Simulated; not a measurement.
Runs of the program on InAs. The structure is hexagonal, space group P6_3mc (No. 186). The conventional cell has a = 4.311 Å, b = 4.311 Å, c = 7.089 Å, α = 90.00°, β = 90.00°, γ = 120.00°. In (site symmetry 3m) is surrounded by 4 As at 2.64 to 2.65 Å. Around As (site symmetry 3m) lie 4 In at 2.64 to 2.65 Å. Measurements of this composition are mostly on another form, of space group No. 216.

```csv
task,level,cell,k mesh,cutoff (eV),points for each segment of the path,mesh quality,gap on the mesh (eV),pressure (GPa),relaxed volume (Å³/atom),largest force (eV/Å)
band structure,r2SCAN,as given,7 × 7 × 4,500,14,not flagged,0.13,-0.1,-,-
phonons,LDA,as given,6 × 6 × 3,420,-,not flagged,none,-,-,-
relaxation of cell and atoms,HSEsol,relaxed,4 × 4 × 2,420,-,coarse,0.52,0.0,27.64,0.01
relaxation of cell and atoms,RPBE+D4,relaxed,7 × 7 × 4,420,-,not flagged,-,0.0,(a),-
relaxation of cell and atoms,PBEsol,relaxed,7 × 7 × 4,420,-,not flagged,-,0.0,(c),-
band structure,HSEsol,as given,4 × 4 × 2,420,4,coarse,0.30,(b),-,0.01
```

Alike in all rows: potentials or basis built-in PAW; no spin polarisation; smearing fermi-dirac 0.05 eV.

**Question.** Fill in the values left out.

**Answer.** (a) 28.43; (b) -1.8; (c) 28.20.

Caveats: some runs use coarse meshes; the PAW data sets come from PBE, with cores solved anew for the run's functional, which leaves a small shift of forces and pressure; spin-orbit coupling is left out, which moves the levels of the heavy elements (some runs); the plane-wave basis is chosen anew once the cell has moved, so the energies of steps on either side of that aren't comparable (some runs); this crystal is a semiconductor, whose small gap the functional closes, so the metal is an error of the method (some runs); the thresholds are loose for stress (some runs).

A k mesh can miss the band edges, and the runs leave out spin-orbit coupling on As, In.

A gap of «none» marks a metal or a gap under the smearing width.

Runs at the PBE level aren't shown here.

Wall-clock times: RPBE+D4 cell relaxation (4 atoms), 15 s; PBEsol cell relaxation (4 atoms), 15 s; r2SCAN band structure (4 atoms), 36 s; LDA phonon run, 38 s; HSEsol cell relaxation (4 atoms), 2.1 min; HSEsol band structure (4 atoms), 4.7 min. They ran on 2 threads of Arm Neoverse V1. Launch command of the longest: `dft run input.yaml --threads 2 --pin off --max-ram 5632MiB --backend cpu --events-out ev --progress --plain --runs-dir out`. This isn't a like-for-like benchmark. The hosts were shared, so the times are rough. The program was a development build.
